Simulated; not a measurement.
**Gd2Mo2C3**

Computed with an electronic-structure code (plane waves, PAW, 420 eV cutoff): PBE+U (U_eff = 6 eV on Gd 4f), scalar-relativistic, collinear spin, 8×8×6 k-mesh, Gaussian smearing of 0.05 eV. The datasets are the program's generated set soft_2.

```
CELL_PARAMETERS angstrom
5.96185 -1.68759 -0.02040
5.96185 1.68759 -0.02040
-2.28746 0.00000 5.31401
ATOMIC_POSITIONS crystal
Gd 0.39137 0.39137 0.17982
Gd 0.60863 0.60863 0.82018
Mo 0.15852 0.15852 0.32433
Mo 0.84148 0.84148 0.67567
C 0.24963 0.24963 0.72961
C 0.75037 0.75037 0.27039
C 0.00000 0.00000 0.00000
```

The chain of runs began from a measured cell (COD), expanded in volume.

Magnetic state: ferromagnetic, site spin moments Gd 6.94; Mo -0.06 μB.

The run above is the reference. The same cell was run again with other input settings; several of them aren't fit for production, so the rows show the settings' effect and aren't properties of the material.

```tsv
keys changed	outcome	ΔE (meV/atom)	P (GPa)	gap on the mesh (eV)	cell moment (μB)	largest force component (eV/Å)	SCF iterations	rough core-seconds	new warnings
none (reference)	converged	0.0	0.0	metal	14.10	0.002	–	–	–
accuracy: "high"; hamiltonian.xc: "pbe" → "pbesol"	converged	–	-5.4	metal	14.10	0.163	15	210	–
kpoints.mp_grid.shift: [0.5, 0.5, 0.5]; scf.occupations.method: "gaussian" → "fermi_dirac"; scf.occupations.width: 0.05 → 0.3	converged	6.6	0.8	metal	14.23	0.143	12	150	–
accuracy: "high"; scf.eigensolver.kind: "davidson"; basis.ecutwfc: 420 → "22.0 Ry"	converged	147.3	0.2	metal	14.10	0.016	17	150	cutoff below recommended
scf.convergence.dr2_threshold: 1e-08; kpoints.mp_grid.grid: [8, 8, 6] → [5, 5, 4]; scf.lower_state_search: "standard"	converged	0.7	0.0	metal	14.13	0.038	13	60	stress scf threshold loose
hamiltonian.hubbard: {"sites": [{"species": "Gd", "l": "f", "u_eff": 6.0}]} → {"sites": [{"species": "Gd", "l": "f", "u_eff": 3.0}], "double_counting": "fll"}; scf.algorithm: "direct_min"	converged	–	-0.4	metal	14.06	0.039	14	900	–
scf.occupations.width: 0.05 → null; scf.occupations.method: "gaussian" → "tetrahedron"; basis.xc_grid: 3	converged	-0.1	0.0	metal	14.10	0.017	16	230	band table not solved further; tetrahedron derivatives may miss energy slope
basis.ecutrho_ratio: 4 → 6	converged	0.0	0.0	metal	14.10	0.002	12	140	–
scf.convergence.dr2_threshold: 1e-05	converged	0.0	0.0	metal	14.10	0.002	11	150	force scf threshold loose; stress scf threshold loose
```

ΔE is the energy with the smearing extrapolated to zero. It is left out where the change alters the Hamiltonian or the spin treatment. The varied runs start from atomic densities (corrected by the program's trained start where that serves), with the default search for lower states unless a row changes it, while the reference went on from a saved state, so a magnet may end in another state whatever the setting.

**Question.** What happens with these changes: scf.occupations.width: 0.05 → null; scf.occupations.method: "gaussian" → "tetrahedron"; kpoints.mp_grid.grid: [8, 8, 6] → [5, 5, 4]?

**Answer.** outcome converged, ΔE (meV/atom) 0.8, P (GPa) 0.0, gap on the mesh (eV) metal, cell moment (μB) 14.12, largest force component (eV/Å) 0.034, SCF iterations 15, rough core-seconds 60, new warnings band table not solved further; tetrahedron derivatives may miss energy slope.

Of the reference: These numbers lack spin–orbit coupling. The run wasn't fully tested for a lower electronic state. Site moments are of spin, integrated over atomic spheres.

Hardware for the timed runs behind this: 4 threads of Arm Neoverse V1. The hosts were shared, and the program was a development build.
